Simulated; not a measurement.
The elements of this relaxed trial crystal are hidden behind letters.

```
lattice vectors (Å)
   3.6617    0.0000    0.0000
  -1.8309    3.1712    0.0000
   0.0000    0.0000    3.2163
fractional positions
X 0.0000 0.0000 0.4539
Z 0.3333 0.6667 0.4978
Z 0.6667 0.3333 0.4978
```

Theory: DFT PBE, scalar-relativistic, plane waves, PAW. Settings of the last relaxation (3-atom cell): 420 eV, 12×12×14 k points, Gaussian smearing of 0.10 eV, no spin polarisation.

- Space group: P6mm (No. 183)
- Conventional cell: a = 3.662 Å, c = 3.216 Å
- Volume per atom: 12.45 Å³
- Density: 9.47 g/cm³
- Formation energy: −1.62 eV/atom
- Gap on the 12×12×14 mesh of the 3-atom cell: 0 eV (a metal)

Energies are uncorrected and count from the elements' standard states at the same level.

Q: X is a d-block element of period 6 and Z is a p-block element of period 2. Which elements are they?

A: X = Ta, Z = O, so the formula is TaO2. Density times volume gives a mean mass of 9.47 × 12.45/1.6605 = 71.0 u per atom, and this set has 71.0 u. Ta has 6 O at 2.12 Å; around O lie 3 O at 2.11 Å and 3 Ta at 2.12 Å. Other sets within the hints have nearly the same mass, so mass alone doesn't settle it; this one was computed.

These runs have no spin–orbit coupling, which can matter for Ta. An odd number of electrons in the primitive cell allows no gap without spin; a larger cell or a magnetic state could open one. Symmetry constrained the relaxation, so the result can be a saddle point. Another cell of TaO2 relaxed alike, in P4_2/mnm (a Materials Project cell), lies 0.94 eV/atom lower, so this cell isn't the stable form at this level.

Wall-clock times, where recorded: PBE single point (3 runs, 3 atoms), 1.5 to 7.8 s each; PBE cell relaxation (3 runs, 3 to 6 atoms), 21 to 82 s each. They ran on one thread of Intel Xeon Platinum 8259CL (Skylake/Cascade Lake). Launch command: `dft run input.yaml --threads 1 --pin off --max-ram 2560MiB --backend cpu --events-out ev --progress --plain --runs-dir out`. Each time covers all that its run computed. The hosts were shared, and the program was a development build.
